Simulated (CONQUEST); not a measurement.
# TiS2 under changes of volume

One of the cells (19.139 Å³/atom); the others are scaled copies at fixed shape and fractional positions:

```
Ti S
1.0
     3.41200    0.00000    0.00000
     0.00000    5.69500    0.00000
     0.00000    0.00000    5.90976
Ti S
2 4
Direct
  0.00000 0.00000 0.00000
  0.50000 0.00000 0.50000
  0.00000 0.75000 0.33333
  0.50000 0.75000 0.83333
  0.00000 0.25000 0.66667
  0.50000 0.25000 0.16667
```

```yaml
Program: CONQUEST 1.3
Functional: PBE
Potentials_or_basis: PseudoDojo NC PBE, DZP, grid of 36 × 60 × 64 points
k_mesh: 8 × 5 × 5
Occupations: fermi-dirac, width 0.05 eV
Spin: no spin polarisation
```

```csv
volume (Å³/atom),energy over the lowest point (meV/atom),pressure (GPa),largest force (eV/Å)
17.991,?,?,?
18.374,14.31,5.4,0.569
18.756,4.42,2.9,0.315
19.139,0.00,0.8,0.079
19.522,0.35,-1.0,0.130
19.905,4.94,-2.8,0.338
20.287,13.52,-4.4,0.530
```

What does the run at 17.991 Å³/atom give?

Energy over the lowest point 30.12 meV/atom; pressure 7.9 GPa; largest force 0.837 eV/Å.

Worked out: A Birch-Murnaghan fit of order 3 (a polynomial in V^(-2/3)) to the other rows has its minimum at 19.30 Å³/atom with B0 = V·E''(V) = 97 GPa and B' = 4.5 at fixed shape and positions, which overstates the stiffness. It gives 30.18 meV/atom at 17.991 Å³/atom, against the run's 30.12, and -dE/dV = 8.0 GPa, against 7.9.

Energies are extrapolated to zero smearing.

Time and hardware: 7 timed runs behind this (PBE equation of state) needed 2.6 to 3 min of wall time each (median 2.7 min), on one thread of Intel Xeon Platinum 8259CL (Skylake/Cascade Lake). Launch command: `Conquest`. The hosts were shared with other jobs, which can slow a run.
